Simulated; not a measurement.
A series in volume scale on SnSb

All results are calculated. Periodic Kohn-Sham DFT of a crystal at fixed atoms, scaled to volume_scale times the given cell; pressure positive in compression, energy less spherical unpolarised free atoms, largest_vzz the field gradient of largest size among the nuclei.

The cell before it is scaled or strained (space group R-3m, No. 166):
```
CELL_PARAMETERS angstrom
2.15340 1.24330 3.57370
-2.15340 1.24330 3.57370
0.00000 -2.48650 3.57370
ATOMIC_POSITIONS crystal
Sn 0.00000 0.00000 0.00000
Sb 0.50000 0.50000 0.50000
```

Settings of every row: method frozen-core PAW; functional PBE; relativity scalar; k mesh 12x12x12; filling fermi-dirac; smearing width 0.05 eV; wave cutoff 420 eV; paw set soft_2.

Atom start moment: 0 on all atoms.

Limits: field gradient without spin-orbit coupling on heavy atoms; no gap: field gradients move with the k mesh; no spin-orbit coupling on heavy atoms.

```
row  volume scale  V (Å³/atom)  pressure (GPa)  largest V_zz (1e21 V/m^2)
  1          0.95       27.268           5.201                      0.683
  2         0.975       27.985               ?                          ?
  3             1       28.704           1.753                      0.564
  4         1.025       29.421           0.368                      0.511
  5          1.05       30.138           -0.83                      0.462
```

Question: what pressure should row 2 give?

Worked fit of pressure. Take u = (V_r/V)^(2/3) − 1 with V_r = 29.062 Å³ an atom, which is twice the finite (Eulerian) strain; such expansions in the strain, on which the Birch-Murnaghan equation of state is built, carry the rest volume and the bulk modulus. The shown rows have u = 0.04339, 0.0083, -0.00815, -0.02395. Least squares give pressure = 1.0358 + 84.319 × u + 269.01 × u² GPa; a straight line predicts inner rows, each left out in turn, worse (root mean square 0.19 against 0.0032 GPa). The rows lie off it by 0.000, -0.001, 0.002, -0.001. The pressure vanishes at u = -0.0128, or V = 29.63 Å³ an atom, and there the bulk modulus at fixed shape and fractions is B = −V dP/dV = (2/3)(1 + u) dP/du = 51 GPa. Letting shape and atoms relax would as a rule lower it, by much in layered, chain or molecular crystals. The withheld row has u = 0.02549, so the fit gives 1.0358 + 84.319 × (0.02549) + 269.01 × (0.02549)² = 3.360 GPa.

The calculation gave 3.353 GPa. The fit lies 0.007 GPa (0.12 % of the column's range) above it; its largest miss of a shown row is 0.002 GPa.

The other values of row 2: largest V_zz 0.621 1e21 V/m^2.

Time and hardware: 5 timed runs behind this (inputs of 2 atoms) needed 10 to 25 s of wall time each (median 13 s), on one thread (processor not recorded). The program was a development build.
